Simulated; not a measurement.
Input and command of a calculation (plane waves; scalar-relativistic PAW potentials unless the input names others):

```yaml
crystal:
  lattice:
    - [0.0, 6.3063096154, 0.0]
    - [-5.461424331, 3.1531548077, 0.0]
    - [-1.820474777, 3.1531548077, 5.9110221337]
  atoms:
    - { symbol: Na, position: [0.25, 0.9166666667, 0.25] }
    - { symbol: Na, position: [0.5833333333, 0.25, 0.25] }
    - { symbol: Na, position: [0.9166666667, 0.5833333333, 0.25] }
    - { symbol: Na, position: [0.0833333333, 0.4166666667, 0.75] }
    - { symbol: Na, position: [0.4166666667, 0.75, 0.75] }
    - { symbol: Na, position: [0.75, 0.0833333333, 0.75] }
basis:
  ecutwfc: "40 Ry/bohr"
kpoints:
  mp_grid: { grid: [6, 6, 8] }
hamiltonian:
  xc: pbe
  dispersion: d3bj
scf:
  occupations: { method: gaussian, width: 0.1 }
  max_iter: 100
output:
  forces: true
  eigenvalues: true
  stress: true
```

```bash
dft run input.yaml --threads 1 --pin off --max-ram 2560MiB --backend cpu --events-out ev --progress --plain --runs-dir out
```

Task: Will this input run?

Result: The program refuses it, because of a cutoff in the wrong unit (basis.ecutwfc: 420 → "40 Ry/bohr"). With the sound run's settings it is accepted.

Abridged log:
```
Error: YAML parse error: error: line 14 column 12: unknown unit factor `Ry/bohr`
  --> <input>:14:12
   |
12 |     - { symbol: Na, position: [0.75, 0.0833333333, 0.75] }
13 | basis:
14 |   ecutwfc: "40 Ry/bohr"
   |            ^ unknown unit factor `Ry/bohr`
15 | kpoints:
16 |   mp_grid: { grid: [6, 6, 8] }
   |
```